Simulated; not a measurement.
LaGaO₃, explained

**The experiment.** The Crystallography Open Database holds a cell as deposited of trigonal LaGaO3 (space group R-3c), temperature not stated (1999): a, c = 5.543, 13.433 Å, 11.91 Å³/atom.

Method: r²SCAN, scalar-relativistic; no spin polarisation; PAW, 500 eV, Γ-centred 4×4×4 mesh, 0.05 eV Gaussian smearing; PAW files: the program's generated set soft_2.

The chain of runs began from a cell as deposited in COD, expanded in volume.

The relaxed structure (symmetry read at 0.01 Å). The structure is trigonal, space group R-3c (No. 167). Conventional cell: a = 5.531 Å, b = 5.531 Å, c = 13.352 Å, α = 90.00°, β = 90.00°, γ = 120.00°. La (site symmetry 32) has 9 O at 2.43 to 2.76 Å as nearest neighbours. Ga (site symmetry -3) is surrounded by 6 O at 1.97 Å. O (site symmetry 2) is surrounded by 2 Ga at 1.97 Å. (Neighbours are counted to 15 % beyond the shortest distance.)

Problem. Should it be a metal or an insulator?

Solution. Formal charges La³⁺, Ga³⁺, O²⁻ balance and leave closed shells on every ion, so a band insulator is expected, and the gap is 4.45 eV.

Problem. What kind of gap is it?

Solution. It is indirect: 4.45 eV, against 4.59 eV for the smallest direct gap. Within 0.6 eV of the edges the projected states are 93 % O 2p at the top of the valence band and 34 % La 4f at the bottom of the conduction band. The conduction edge mixes several shells, so no single label fits the gap.

Problem. What fixes the bond lengths?

Solution. Shannon's ionic radii give a check on the bond lengths: Ga³⁺ with 6 neighbours 0.62 Å + O²⁻ 1.40 Å (six-fold value) = 2.02 Å against a computed mean of 1.97 Å. Sums and bonds agree within 3 %, so ion sizes set the bond lengths.

Problem. How stiff is it, in energy terms?

Solution. B0·V0 = 187.3 GPa × 11.79 Å³ = 13.78 eV/atom sets the scale: near the minimum ΔE ≈ ½ B0 V0 x², with x = V/V0 − 1, and a pressure of 1.9 GPa squeezes the volume by about 1 %. At the ends of the curve: x = −4.0 % predicts 11.0 meV/atom and the run gives 11.9; x = +7.0 % predicts 33.8 meV/atom and the run gives 29.7. The lopsidedness is anharmonic: atoms resist being pushed together more than being pulled apart.

Problem. Which Debye temperature follows from the elastic moduli?

Solution. K = 187 GPa and G = 85 GPa (Hill). With a density of 7.229 g/cm³ (mean mass 51.3 u, 11.79 Å³/atom), K = 187.3 and G = 85.5 GPa from the unrounded constants, v_l = √((K + 4G/3)/ρ) = 6460 m/s and v_t = √(G/ρ) = 3440 m/s. The mean [(1/v_l³ + 2/v_t³)/3]^(−1/3) is 3840 m/s, and θ_D = (ħ/k_B)(6π²/V)^(1/3) v_m ≈ 500 K, with V the volume an atom.

All results together:

| Property | Result |
| --- | --- |
| Volume | 11.79 Å³/atom |
| Band gap | 4.45 eV |
| Smallest direct gap | 4.59 eV |
| f electrons (orthogonalised atomic orbitals) | La 0.26 |
| Formation energy from the elements (0 K, uncorrected) | -2.96 eV/atom |
| Bulk modulus (Birch–Murnaghan) | 187 GPa |
| Pressure derivative B0′ | 4.6 |
| Shear modulus (Hill) | 85 GPa |
| Young's modulus | 223 GPa |
| Poisson's ratio | 0.30 |
| Elastically stable | yes |

**Against experiment.** r²SCAN gives 5.531, 13.352 Å and 11.79 Å³/atom, −1.0 % in volume (−0.3 % in length) from the database's cell. The static lattice lacks zero-point motion and thermal expansion, roughly 0.6 to 1.4 % in volume at 300 K (room temperature assumed) by Grüneisen's rule, γ·3k_BT/(B0·V0) with γ of 1 to 2.5; that covers some of the miss, perhaps all.

Kohn–Sham gaps of semilocal functionals lie under measured ones, often by a third or more. Spin–orbit coupling, which matters for such heavy elements, is left out.

Wall times with 10 atoms in the input, where recorded: r2SCAN single point, 8 s; r2SCAN fixed-volume relaxation (5 runs), 7 to 9.5 s each; r2SCAN elastic-constant run, 2.4 min. They ran on 4 threads of Intel Xeon 6975P-C (Granite Rapids). Launch command: `dft run input.yaml --threads 4 --pin off --max-ram 8192MiB --backend cpu --events-out ev --progress --plain --runs-dir out`. The times give a sense of scale, and aren't a controlled comparison. The hosts were shared, so the times are rough. The program was a development build.
